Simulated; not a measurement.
Runs of the program on ZrO2. It takes space group P2_1/c (No. 14, monoclinic). Conventional cell: a = 5.149 Å, b = 5.202 Å, c = 5.323 Å, α = 90.00°, β = 99.16°, γ = 90.00°. Zr (site symmetry 1) has 7 O at 2.05 to 2.27 Å as nearest neighbours. Around O (site symmetry 1) lie 3 Zr at 2.05 to 2.16 Å. Around O (site symmetry 1) lie 4 Zr at 2.15 to 2.27 Å.

```tsv
task	level	cell	cutoff (eV)	points for each segment of the path	gap on the mesh (eV)	pressure (GPa)	relaxed volume (Å³/atom)	largest force (eV/Å)
relaxation of cell and atoms	PBE+D4	relaxed	420	-	(a)	0.0	(b)	-
relaxation of cell and atoms	RPBE+D4	relaxed	420	-	3.77	0.0	11.75	-
single point	PBE	as given	350	-	3.69	5.2	-	0.15
band structure	PBE	as given	420	10	3.69	4.9	-	(c)
```

Alike in all rows: potentials or basis built-in PAW; no spin polarisation; k mesh 5 × 5 × 5; smearing fermi-dirac 0.05 eV.

Fill in the values left out.

(a) 3.68; (b) 11.81; (c) 0.14.

Caveats: odd divisions of the mesh miss points on the zone boundary, where band edges often lie, so the gap on the mesh can be too wide (some runs); the plane-wave basis is chosen anew once the cell has moved, so the energies of steps on either side of that aren't comparable (some runs); the PAW data sets come from PBE, with cores solved anew for the run's functional, which leaves a small shift of forces and pressure (some runs); the pressure holds a Pulay correction of +7.3 GPa for the finite cutoff (some runs); the cutoff lies under the one recommended for these potentials (some runs).

A k mesh can miss the band edges, and the runs leave out spin-orbit coupling on Zr.

Wall-clock times with 12 atoms in the input: PBE single point, 8.4 s; PBE band structure, 34 s; PBE+D4 cell relaxation, 84 s; RPBE+D4 cell relaxation, 1.8 min. They ran on 2 threads of Arm Neoverse V1. Launch command: `dft run input.yaml --threads 2 --pin off --max-ram 5120MiB --backend cpu --events-out ev --progress --plain --runs-dir out`. This isn't a like-for-like benchmark. The hosts were shared, and the program was a development build.
